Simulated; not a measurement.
**VIr: a stretch of c alone**

An exercise on one series of results from a longer session: the logs are not shown, and one member is left open.

Computed with an electronic-structure code (DFT PBE, scalar-relativistic, plane waves, PAW, unless a step's input says otherwise).

2 further runs of the same task are left out: 2 set aside as unsound or not needed.

## The system as given

The structure is tetragonal, space group P4/mmm (No. 123). The conventional cell has a = 2.752 Å, b = 2.752 Å, c = 3.667 Å, α = 90.00°, β = 90.00°, γ = 90.00°. V (site symmetry 4/mmm) has 8 Ir at 2.67 Å and 4 V at 2.75 Å as nearest neighbours. Around Ir (site symmetry 4/mmm) lie 8 V at 2.67 Å and 4 Ir at 2.75 Å.

Coordinates:

```
CELL_PARAMETERS angstrom
2.75224 0.00000 0.00000
0.00000 2.75224 0.00000
0.00000 0.00000 3.66740
ATOMIC_POSITIONS crystal
V 0.50000 0.50000 0.50000
Ir 0.00000 0.00000 0.00000
```

It is the result of an earlier relaxation at this level (volume 13.89 Å³/atom; gap on the mesh: none (metal)).

The unstrained cell was computed beforehand with the same settings: E(σ→0) = -14848.7271 eV for 2 atoms, gap none (metal).

Set-up of the first run:

input.yaml

```yaml
crystal:
  lattice:
    - [2.7522379776, 0.0, 0.0]
    - [0.0, 2.7522379776, 0.0]
    - [0.0, 0.0, 3.6123873449]
  atoms:
    - { symbol: V, position: [0.5, 0.5, 0.5] }
    - { symbol: Ir, position: [0.0, 0.0, 0.0] }
basis:
  ecutwfc: 420
kpoints:
  mp_grid: { grid: [16, 16, 12] }
hamiltonian:
  xc: pbe
scf:
  occupations: { method: gaussian, width: 0.1 }
output:
  forces: true
  stress: true
  eigenvalues: true
```

Steps of the session up to this table: Strain -1.5 %; At +1.5 %; Strain -3.0 %; Strain +3.0 %; Strain -4.5 %; At +4.5 %.

One of the session's tables, all rows but one given; the rest of the session is left out.

Lengths are those of the vectors of the cell that was run; stresses in GPa:

```
strain (%)  ΔE (meV/atom)  c (Å)
      -4.5           40.7  3.502
      -3.0              ?      ?
      -1.5            4.0  3.612
      +0.0            0.0  3.667
      +1.5            3.9  3.722
      +3.0           14.7  3.777
      +4.5           31.8  3.832
```

Q: Estimate the row for strain (%) = -3.0 from the others.

Worked estimate for «ΔE (meV/atom)». A straight line through the neighbours (-4.5, 40.7) and (-1.5, 4.0) gives 40.7 + (4.0 − 40.7) × (-3.0 + 4.5) / (-1.5 + 4.5) = 22.4; a parabola fitted to 3 rows on both sides gives 17.6.

**Answer.** ΔE (meV/atom): 17.2; c (Å): 3.557. In «ΔE (meV/atom)» the line misses by +5.2 and the parabola by +0.4.

ΔE is over the unstrained cell. Stress in GPa, positive in compression, on the Cartesian axes of the input. 

Caveats from the session: Warnings in the runs' records: seeded moment not kept.

Wall time of the runs with 2 atoms in the input: PBE single point (7 runs), 8.6 to 12 s each on one thread (processor not recorded); PBE cell relaxation, 39 s on one thread of AMD EPYC 9R45 (Zen 5). Launch command of the longest: `dft run input.yaml --threads 1 --pin off --max-ram 2560MiB --backend cpu --events-out ev --progress --plain --runs-dir out`. This isn't a like-for-like benchmark. Some hosts were shared, and the program was a development build.
